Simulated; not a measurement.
The system is ScF3.

```xyz
4
Lattice="4.0125 0.0000 0.0000 0.0000 4.0125 0.0000 0.0000 0.0000 4.0125" Properties=species:S:1:pos:R:3 pbc="T T T"
Sc    0.0000    0.0000    0.0000
F     0.0000    0.0000    2.0062
F     0.0000    2.0062    0.0000
F     2.0062    0.0000    0.0000
```

Base run:

- Program: an electronic-structure code
- Functional: PBEsol0
- Potentials or basis: built-in PAW
- Cutoff: 420 eV
- Density cutoff: 1680 eV
- k mesh: 4 × 4 × 4
- Occupations: fermi-dirac, width 0.05 eV
- Spin: no spin polarisation

Its results: band gap on the k mesh 9.61 eV, indirect (least direct gap 10.12 eV).

Task: After a change of settings the same cell gave: band gap on the k mesh 8.98 eV, indirect (least direct gap 9.49 eV). Which change was it?
A. functional from PBEsol0 to r2SCAN50; cutoff from 420 eV to 500 eV; density cutoff from 1680 eV to 2000 eV
B. functional from PBEsol0 to HSE03
C. functional from PBEsol0 to B3LYP
D. functional from PBEsol0 to HSEsol

Result: C.

Not every run made on this cell is shown here.

Run times: 13 timed runs behind this (inputs of 4 atoms) took 2.4 s to 7.5 min of wall time each (median 4.2 min), on 2 threads of various Arm Neoverse and Intel Xeon processors. The hosts were shared with other jobs. The program was a development build.
